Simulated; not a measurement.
# Gd on a Zr site in ZrO2, calculated

All numbers are calculated (PBEsol, collinear spin, no spin-orbit coupling; PAW set soft_2, 420 eV, k-mesh 2×2×2 shifted by half a step), not measured.

The relaxed host crystal (Kohn–Sham gap 3.59 eV over the whole zone):

```
Zr O
1.0
     5.12821    0.00000   -0.00738
     0.00000    5.21126    0.00000
    -0.87702    0.00000    5.22234
Zr O
4 8
Direct
  0.72281 0.95676 0.79061
  0.72281 0.54324 0.29061
  0.27719 0.45676 0.70939
  0.27719 0.04324 0.20939
  0.07003 0.16343 0.84125
  0.07003 0.33657 0.34125
  0.55139 0.25773 0.02034
  0.44861 0.75773 0.47966
  0.55139 0.24227 0.52034
  0.44861 0.74227 0.97966
  0.92997 0.66343 0.65875
  0.92997 0.83657 0.15875
```

Supercell of 24 atoms, rows of the matrix [[1,0,1],[-1,1,0],[-1,-1,0]] times the cell vectors; Gd on a Zr site at (0.723, 0.957, 0.791) in fractions of the cell above. Atoms are relaxed at the host's cell; charged cells sit in a uniform background. The cell loses 1 of its 8 Zr, so this is a heavily doped crystal.

Distances from the Gd atom (Å), by shell of the perfect crystal:

```
shell      perfect crystal             charge 0            charge -1
  2 O                 2.05  2.17 (2.16 to 2.19)                 2.19
  3 O  2.16 (2.15 to 2.17)  2.27 (2.24 to 2.30)  2.29 (2.25 to 2.32)
  2 O  2.24 (2.23 to 2.25)  2.32 (2.30 to 2.34)                 2.33
```

```tsv
charge	moment of the cell (μB)	moment on Gd (μB)	4f electrons on Gd	gap of the cell on the mesh (eV)	carriers
0	6.41	6.63	7.1	0.00	in a band of the host or near its edge
-1	7.00	6.72	7.2	3.85	none in the bands
```

On this mesh the host's own supercell has a gap of 3.87 eV.

**Question.** What do these numbers say about the valence and the carriers?

**Answer.** The moment on Gd matches Gd3+ (4f7) at charge -1. At charge 0 a carrier lies in a band of the host or at its edge (levels aligned by the semicore states), so it isn't shown to be bound to the defect (semilocal functionals spread carriers too far and can miss a bound one), and no level is taken from that state.

No formation energy is given, since the neutral cell holds a carrier in a band.

Relaxed cell at charge -1:

```
ZrO2 Gd_Zr charge -1
1.0
     4.2512    0.0000    5.2150
    -5.1282    5.2113    0.0074
    -5.1282   -5.2113    0.0074
Gd Zr O
1 7 16
Direct
  0.7902 0.0175 0.0508
  0.7896 0.5125 0.5541
  0.2891 0.5562 0.0126
  0.2923 0.0576 0.5116
  0.7111 0.9433 0.4831
  0.7040 0.4454 0.9857
  0.2109 0.4899 0.4461
  0.2067 0.9846 0.9400
  0.8379 0.9435 0.7881
  0.8297 0.4485 0.3025
  0.3396 0.8041 0.4650
  0.3250 0.3004 0.9588
  0.0253 0.3809 0.1094
  0.0167 0.8521 0.5907
  0.4688 0.8904 0.1398
  0.4841 0.4006 0.6367
  0.5178 0.6022 0.3621
  0.5017 0.1113 0.8535
  0.9949 0.1463 0.4141
  0.9759 0.6363 0.8905
  0.6601 0.6843 0.0500
  0.6743 0.1992 0.5525
  0.1687 0.5470 0.6990
  0.1857 0.0459 0.2031
```

Caveats: Gd without a U keeps its half-filled shell, but its 4f levels lie too near the Fermi level; open f or d shells may hold a state above the lowest; semilocal functionals make gaps too small, which shifts levels too; small supercell, so energies and levels can be off by tenths of an eV; only one start was made, so other minima are possible.

Run times: 6 of the runs behind this took 1.2 to 87 s of wall time each (median 25 s), on 8 threads of Arm Neoverse V2. Of these: PBEsol single point (24 atoms), 1.2 s; PBEsol cell relaxation (12 atoms), 18 s; PBEsol relaxation (2 runs, 24 atoms), 31 to 46 s each; PBEsol phonon run, 87 s. Launch command: `dft run input.yaml --threads 8 --pin off --max-ram 16384MiB --backend cpu --events-out ev --progress --plain --runs-dir out`. Each time covers all that its run computed. The machines were shared with other jobs. The program was a development build.
